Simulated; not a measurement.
How much do the gradients of Na2P3HO9 depend on the method?

Cell: a computed structure from the Materials Project (it need not be an observed phase), atoms as given.

```cif
data_Na2P3HO9
_symmetry_space_group_name_H-M 'P-1'
_symmetry_Int_Tables_number 2
_cell_length_a 6.7886
_cell_length_b 7.2691
_cell_length_c 7.8567
_cell_angle_alpha 92.318
_cell_angle_beta 102.526
_cell_angle_gamma 90.003
loop_
_atom_site_label
_atom_site_type_symbol
_atom_site_symmetry_multiplicity
_atom_site_Wyckoff_symbol
_atom_site_fract_x
_atom_site_fract_y
_atom_site_fract_z
Na1 Na 2 i 0.5849 0.6429 0.8454
Na3 Na 2 i 0.0879 0.6535 0.8532
H H 2 i 0.7964 0.9797 0.8216
P7 P 2 i 0.0954 0.1615 0.7776
P9 P 2 i 0.5367 0.1698 0.7760
P11 P 2 i 0.7669 0.3622 0.5522
O13 O 2 i 0.1248 0.3107 0.9189
O15 O 2 i 0.5852 0.3152 0.9190
O17 O 2 i 0.6398 0.9803 0.8208
O19 O 2 i 0.0091 0.9784 0.8114
O21 O 2 i 0.3053 0.1157 0.7158
O23 O 2 i 0.9652 0.2314 0.5955
O25 O 2 i 0.5898 0.2273 0.5980
O27 O 2 i 0.7939 0.5280 0.6739
O29 O 2 i 0.2843 0.6226 0.6406
```

One atom of each set is listed.

First run. All values are calculated (DFT, PBE, plane waves and PAW, scalar-relativistic, 420 eV cutoff, Γ-centred 3×3×3 k-points, Fermi–Dirac smearing 0.02 eV), not measured.

```
site  V_zz (10²¹ V/m²)     η
 Na1              0.87  0.28
 Na3              0.34  0.20
   H              1.47  0.28
  P7             -7.26  0.53
  P9             -4.80  0.38
 P11             -9.07  0.54
 O13              8.49  0.20
 O17             11.14  0.88
 O19              9.06  0.60
 O21             14.40  0.28
 O23             13.61  0.47
 O25             13.68  0.40
 O27              8.55  0.13
 O29              8.63  0.17
```

Second run. The same atoms and settings, except that the functional is r2SCAN and the cutoff is 500 eV.

(1) Given the first result, estimate the second.

Results:

(1) 

```tsv
site	V_zz	η	change of V_zz
Na1	0.91	0.24	+0.04
Na3	0.35	0.13	+0.01
H	1.36	0.32	-0.11
P7	-7.58	0.52	-0.32
P9	-5.03	0.37	-0.23
P11	-9.50	0.54	-0.43
O13	8.64	0.21	+0.15
O17	11.29	0.89	+0.15
O19	9.20	0.60	+0.14
O21	14.58	0.29	+0.18
O23	13.80	0.48	+0.19
O25	13.87	0.40	+0.19
O27	8.68	0.12	+0.13
O29	8.73	0.16	+0.10
```

The largest change of V_zz is on P11, from -9.07 to -9.50. In per cent, |V_zz| changes by +4 on Na, -8 on H, +4 to +5 on P, +1 to +2 on O (all sites that start above 0.5). The table leaves out 1 of the 15 sites, with |V_zz| up to 8.40; their tensors move by 0.15 at most along any direction. The statements above cover all sites.

For the second run: At this cell the principal stresses reach 5 GPa in size with r2SCAN, which can matter for small gradients. The largest force is 0.8 eV/Å, so the atoms aren't at the calculated equilibrium and relaxing them would move these values.

Of two timed runs behind this (inputs of 30 atoms), the shorter took 38 s of wall time and the longer 70 s, on one thread of Intel Xeon 6975P-C (Granite Rapids). Launch command: `dft run input.yaml --threads 1 --pin off --max-ram 2560MiB --backend cpu --events-out ev --progress --plain --runs-dir out`. The hosts were shared with other jobs. The program was a development build.
